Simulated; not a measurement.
# Calculated field gradients at the nuclei for K2Cr2AsHO10

The cell is a computed structure from the Materials Project (it need not be an observed phase).

```
K Cr H As O
1.0
     7.84415    0.00000    0.00000
    -3.92207    6.79323    0.00000
     0.00000    0.00000   14.74553
K Cr H As O
6 6 3 3 30
Direct
  0.35403 0.23342 0.67996
  0.87938 0.64597 0.01329
  0.76658 0.12062 0.34663
  0.72986 0.05745 0.85225
  0.32759 0.27014 0.18558
  0.94255 0.67241 0.51891
  0.91321 0.66403 0.76383
  0.75082 0.08679 0.09716
  0.33597 0.24918 0.43049
  0.32819 0.23800 0.94043
  0.90981 0.67181 0.27376
  0.76200 0.09019 0.60709
  0.29666 0.63229 0.64389
  0.33564 0.70334 0.97723
  0.36771 0.66436 0.31056
  0.22934 0.54219 0.83554
  0.31285 0.77066 0.16887
  0.45781 0.68715 0.50220
  0.74745 0.52346 0.68998
  0.77602 0.25255 0.02331
  0.47654 0.22398 0.35665
  0.82363 0.75752 0.83508
  0.93388 0.17637 0.16841
  0.24248 0.06612 0.50174
  0.10079 0.83548 0.71027
  0.73469 0.89921 0.04361
  0.16452 0.26532 0.37694
  0.99371 0.51643 0.83140
  0.52272 0.00629 0.16473
  0.48357 0.47728 0.49806
  0.34231 0.58044 0.73580
  0.23814 0.65769 0.06913
  0.41956 0.76186 0.40246
  0.37991 0.73012 0.90967
  0.35021 0.62009 0.24301
  0.26988 0.64979 0.57634
  0.16603 0.31158 0.88141
  0.14554 0.83396 0.21475
  0.68842 0.85446 0.54808
  0.18921 0.04100 0.99916
  0.85179 0.81079 0.33249
  0.95900 0.14821 0.66583
  0.45638 0.19875 0.86497
  0.74237 0.54362 0.19830
  0.80125 0.25763 0.53163
  0.47291 0.41460 0.00850
  0.94169 0.52709 0.34183
  0.58540 0.05831 0.67516
```

Atoms are numbered from 1 in the order listed; like atoms form one site, named after its first atom.

Computed with an electronic-structure code: DFT, r2SCAN, plane waves and PAW, scalar-relativistic, 500 eV cutoff, Γ-centred 4×4×2 k-points, Fermi–Dirac smearing 0.02 eV.

Conventions: |V_zz| ≥ |V_yy| ≥ |V_xx|, η = (V_xx − V_yy)/V_zz, C_Q = eQV_zz/h. ν_Q = 3|C_Q|/[2I(2I − 1)].

⁴¹K: I = 3/2, Q = 73.40 mb; ⁵³Cr: I = 3/2, Q = -150.0 mb; ²H: I = 1, Q = 2.858 mb; ⁷⁵As: I = 3/2, Q = 311.0 mb; O-17: I = 5/2, Q = -25.58 mb. Quadrupole moments are those of Pyykkö's year-2017 table.

```
site  atoms (order as listed)                                                          first shell  C_Q (MHz)     η  ν_Q (MHz)
  K1                  1, 2, 3                               9 O at 2.77–3.50 Å; also 1 O at 3.95 Å       3.14  0.30       1.57
  K4                  4, 5, 6                                                   9 O at 2.79–3.16 Å      -1.09  0.70      0.545
 Cr7                  7, 8, 9                                                   4 O at 1.62–1.86 Å      -17.8  0.23       8.90
Cr10               10, 11, 12                                                   4 O at 1.63–1.86 Å      -18.1  0.24       9.04
   H               13, 14, 15                                    1 O at 1.04 Å; also 1 O at 1.51 Å      0.126  0.22      0.189
  As               16, 17, 18                                                   4 O at 1.67–1.76 Å      -74.5  0.11       37.2
 O19               19, 20, 21                              1 Cr at 1.63 Å; also 2 K at 2.77–2.88 Å       3.38  0.66      0.507
 O22               22, 23, 24                              1 Cr at 1.63 Å; also 2 K at 2.81–2.87 Å       3.28  0.73      0.491
 O25               25, 26, 27                              1 Cr at 1.62 Å; also 2 K at 2.77–3.09 Å       3.65  0.82      0.547
 O28               28, 29, 30  1 As at 1.76 Å, 1 Cr at 1.86 Å, angle 128°; also 2 K at 3.14–3.15 Å      -7.89  0.44       1.18
 O31               31, 32, 33                    1 As at 1.67 Å; also 1 H at 1.51 Å, 1 K at 2.89 Å      -9.87  0.20       1.48
 O34               34, 35, 36        1 H at 1.04 Å, 1 As at 1.74 Å, angle 114°; also 1 K at 2.79 Å      -8.60  0.85       1.29
 O37               37, 38, 39       1 As at 1.75 Å, 1 Cr at 1.86 Å, angle 128°; also 1 K at 3.01 Å      -7.97  0.49       1.20
 O40               40, 41, 42                              1 Cr at 1.63 Å; also 2 K at 2.83–3.16 Å       3.32  0.77      0.498
 O43               43, 44, 45                              1 Cr at 1.63 Å; also 2 K at 2.87–2.89 Å       3.29  0.63      0.493
 O46               46, 47, 48                              1 Cr at 1.63 Å; also 2 K at 2.77–2.85 Å       3.65  0.73      0.547
```

At H V_zz points along its bond to O (within 2°). At O31 V_zz points along its bond to As (within 1°).

At this cell the r2SCAN pressure is -5 GPa, so with r2SCAN the cell would shrink if it were relaxed. The entry's cell may itself be off. The largest force is 1.4 eV/Å, so the atoms aren't at the calculated equilibrium and relaxing them would move these values.

Time and hardware: the run behind this (48 atoms in its input) took 9.1 min on one thread of Arm Neoverse V2, with a peak memory of 2.6 GiB. The command was `dft run input.yaml --threads 1 --pin off --max-ram 3072MiB --backend cpu --events-out ev --progress --plain --runs-dir out`. The host was shared, so the time is rough. The program was a development build.
